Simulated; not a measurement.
**YbSn3: frozen-core PAW against all-electron methods**

```
Yb Sn
1.0
     4.68300    0.00000    0.00000
     0.00000    4.68300    0.00000
     0.00000    0.00000    4.68300
Yb Sn
1 3
Direct
  0.00000 0.00000 0.00000
  0.00000 0.50000 0.50000
  0.50000 0.00000 0.50000
  0.50000 0.50000 0.00000
```

Atoms are numbered in the order listed.

Conventional cell: a = 4.683 Å, b = 4.683 Å, c = 4.683 Å, α = 90.00°, β = 90.00°, γ = 90.00°. Yb (atom 1) is surrounded by 12 Sn at 3.31 Å. Sn (atom 2) has 4 Yb at 3.31 Å and 8 Sn at 3.31 Å as nearest neighbours.

The cell is COD entry 1541075, as deposited and not checked against the literature; nothing was relaxed.

Semilocal functionals without a Hubbard term describe localised f shells poorly; where the shell is localised, the real material differs.

Spin–orbit coupling is left out, though it moves levels of the heavy atoms by tenths of an eV or more.

All numbers are computed: DFT, PBE, PAW with the program's default frozen-core files, scalar-relativistic; DFT, PBE, all-electron LAPW, scalar-relativistic.

For PAW: a Γ-centred 9×9×9 k mesh, Fermi–Dirac smearing of 0.05 eV, cutoff 420 eV, no spin polarisation. LAPW targets a basis error of 1 meV/atom. The runs share mesh, smearing and spin set-up. Plane-wave (PAW) pressures include the program's estimate of the Pulay term.

Stress and pressure are positive in compression.

Levels count from the Fermi level.

PAW results:

| quantity | PAW |
| --- | --- |
| pressure (GPa) | 1.41 |
| highest filled level at X (eV) | -0.457 |
| lowest empty level at X (eV) | 0.056 |
| highest filled level at R (eV) | -0.503 |
| lowest empty level at R (eV) | 0.402 |
| highest filled level at Γ (eV) | -0.466 |
| lowest empty level at Γ (eV) | 1.185 |

**Question.** What does LAPW (all electrons) give for the same quantities?

**Answer.** 
| quantity | LAPW |
| --- | --- |
| pressure (GPa) | 1.41 |
| highest filled level at X (eV) | -0.458 |
| lowest empty level at X (eV) | 0.057 |
| highest filled level at R (eV) | -0.503 |
| lowest empty level at R (eV) | 0.402 |
| highest filled level at Γ (eV) | -0.467 |
| lowest empty level at Γ (eV) | 1.187 |

Cost: of two timed runs behind this (inputs of 4 atoms), the shorter took 36 s of wall time and the longer 86 s, on one thread (processor not recorded). The program was a development build.
